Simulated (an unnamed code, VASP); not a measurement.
**HgSe: VASP beside the unnamed code**

Contents of INCAR:

```
ALGO     = Normal         # electronic algorithm
EDIFF    = 1E-7           # SCF threshold, eV
ENCUT    = 520            # plane-wave cutoff, eV
GGA      = PE             # functional
ISIF     = 2              # what is computed and relaxed
ISMEAR   = -1             # smearing method
LASPH    = True           # aspherical terms in the spheres
LCHARG   = False          # write CHGCAR
LREAL    = False          # projectors in reciprocal space
LWAVE    = False          # write WAVECAR
NBANDS   = 16             # bands
NELM     = 60             # most SCF steps
PREC     = Accurate       # precision mode
SIGMA    = 0.05           # smearing width, eV
```

KPOINTS

```
k-points
0
Gamma
  8 8 8
```

The input POSCAR:

```
HgSe
1.0
    0.0000000000      2.9238484017      2.9238484017
    2.9238484017      0.0000000000      2.9238484017
    2.9238484017      2.9238484017      0.0000000000
Hg Se
1 1
Direct
    0.0000000000      0.0000000000      0.0000000000
    0.5000000000      0.5000000000      0.5000000000
```

Contents of input.yaml:

```yaml
crystal:
  lattice:
    - [0.0, 2.9238484017, 2.9238484017]
    - [2.9238484017, 0.0, 2.9238484017]
    - [2.9238484017, 2.9238484017, 0.0]
  atoms:
    - { symbol: Hg, position: [0.0, 0.0, 0.0] }
    - { symbol: Se, position: [0.5, 0.5, 0.5] }
hamiltonian:
  xc: pbe
  pseudopotentials: { kind: paw }
kpoints:
  mp_grid: { grid: [8, 8, 8] }
scf:
  occupations: { method: fermi_dirac, width: 0.05 }
output:
  forces: true
  stress: true
  eigenvalues: true
```

Change from the starting cell: volume scaled by 1.02.

Alike in both runs: task single point; functional PBE; k mesh 8 × 8 × 8; occupations fermi-dirac, width 0.05 eV; no spin polarisation.

|  | VASP | unnamed code |
| --- | --- | --- |
| version | VASP 6.6.1 | unnamed code |
| potentials or method | VASP PAW PBE potentials, release 64 (Hg, Se) | unnamed-code PAW |
| plane-wave cutoff (eV) | 520 | 420 |
| valence electrons in the cell | 18 | 36 |

VASP gave:

```
gap on the k mesh at the Fermi level (eV) : none
pressure (GPa)                            : -1.2
```

Q: Which values does the unnamed code return?

A: gap on the k mesh at the Fermi level (eV): none; pressure (GPa): -1.4.

A gap of «none» marks a metal or a gap that the smearing closes. The two sets of potentials don't hold the same shells in valence.

Spin-orbit coupling is left out, which matters for the levels of Hg.

How long it took:

- unnamed code: 1.1 s of wall time on 2 threads of an Intel Xeon Platinum 8488C (Sapphire Rapids), started by `dft run input.yaml --threads 2 --pin off --max-ram 5120MiB --backend cpu --events-out ev --progress --plain --runs-dir out`.

Each run was timed once on a shared host, so it is rough. A run may also have computed things that aren't shown. The unnamed code was a development build.
